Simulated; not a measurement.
**MnSe: one input, then a changed one**

Structure from Materials Project entry mp-2293 (possibly hypothetical), not relaxed further.

First run: DFT, LDA, all-electron PAW with datasets made for the crystal, scalar-relativistic.

Command: `dft run input.yaml --threads 1 --pin off --max-ram 3072MiB --backend cpu --events-out ev --progress --plain --runs-dir out` The run took about 86 s on 1 thread of a shared machine.

```yaml
crystal:
  lattice:
    - [0.0, 2.9605396532, 2.9605396532]
    - [2.9605396532, 0.0, 2.9605396532]
    - [2.9605396532, 2.9605396532, 0.0]
  atoms:
    - { symbol: Mn, position: [0.0, 0.0, 0.0], spin: 4.0 }
    - { symbol: Se, position: [0.75, 0.75, 0.75] }
magnetization:
  spin_polarized: true
kpoints:
  mp_grid: { grid: [10, 10, 10] }
  band_path:
    path:
      - [0.0, 0.0, 0.0]
      - [-0.5, -0.5, 0.0]
      - [-0.375, -0.375, 0.25]
      - [-0.375, 0.0, 0.375]
      - [0.0, 0.0, 0.0]
      - [0.0, 0.0, 0.5]
      - [-0.5, -0.25, 0.25]
      - [-0.5, -0.5, 0.0]
    npoints: 8
scf:
  occupations: { method: fermi_dirac, width: 0.08 }
hamiltonian:
  xc: lda
  pseudopotentials: { kind: all_electron, datasets: crystal }
output:
  forces: true
  stress: true
  eigenvalues: true
  efg: { contact_densities: true }
```

Result: converged; pressure -4.95 GPa; moment 4.88 μB; 9 SCF iterations.

The input is then changed:

```diff
@@ -23,7 +23,8 @@
     npoints: 8
 scf:
-  occupations: { method: fermi_dirac, width: 0.08 }
+  occupations: { method: cold, width: 0.2 }
+  convergence: { dr2_threshold: 1.0e-05 }
 hamiltonian:
-  xc: lda
+  xc: pbe
   pseudopotentials: { kind: all_electron, datasets: crystal }
 output:
```

**Question.** Predict the outcome of the changed run.

**Answer.** It converged; pressure 0.25 GPa; moment 4.97 μB; 7 SCF iterations.
